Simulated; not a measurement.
Structures of ZnMo₃: which is lowest?

Plane-wave DFT with scalar-relativistic PAW potentials, cutoff 420 eV, Γ-centred meshes chosen by cell and gap, Gaussian smearing with energies taken to zero width. Every cell was relaxed (cell and atoms) in a run of its own, within the symmetry of its start. Functional: PBE.

Relaxed structures (starts from databases or built by putting these elements on another compound's sites):
A. Pm-3n, 8 atoms in the computed cell, a = 4.956 Å; sites (symmetry × multiplicity) Zn m-3. × 2, Mo -4m.2 × 6; start: built
B. P6_3/mmc, 8 atoms in the computed cell, a = 5.566 Å, c = 4.592 Å; sites (symmetry × multiplicity) Zn -6m2 × 2, Mo mm2 × 6; start: built
C. Fm-3m, 4 atoms in the computed cell, a = 6.267 Å; sites (symmetry × multiplicity) Zn m-3m × 4, Mo -43m × 8 + m-3m × 4; start: built
D. Pm-3m, 4 atoms in the computed cell, a = 3.934 Å; sites (symmetry × multiplicity) Zn m-3m × 1, Mo 4/mm.m × 3; start: database

Question: Rank them by energy. Could pressure change the order?

Answer:
| structure | group | E − E(lowest) (meV/atom) | V (Å³/atom) | gap on mesh (eV) |
| --- | --- | --- | --- | --- |
| A | Pm-3n | 0.0 | 15.21 | 0.00 |
| B | P6_3/mmc | 115 | 15.40 | 0.00 |
| D | Pm-3m | 128 | 15.22 | 0.00 |
| C | Fm-3m | 215 | 15.38 | 0.00 |

A is lowest, 115 meV/atom under B. The two lowest differ in volume by under 3 %, too little for a first-order estimate of what pressure does to that pair (other pairs aren't weighed here); with rigid cells even 3 % in favour of the higher one would need about 40 GPa. Other structures may lie lower than all of these, and vibrations aren't counted.

Run times: 4 timed runs behind this (PBE cell relaxation; inputs of 4 to 8 atoms) needed 17 s to 5.4 min of wall time each, on 1 to 2 threads of various Arm Neoverse and Intel Xeon processors. Launch command of the longest: `dft run input.yaml --threads 1 --pin off --max-ram 2560MiB --backend cpu --events-out ev --progress --plain --runs-dir out`. The hosts were shared, so the times are rough. The program was a development build.
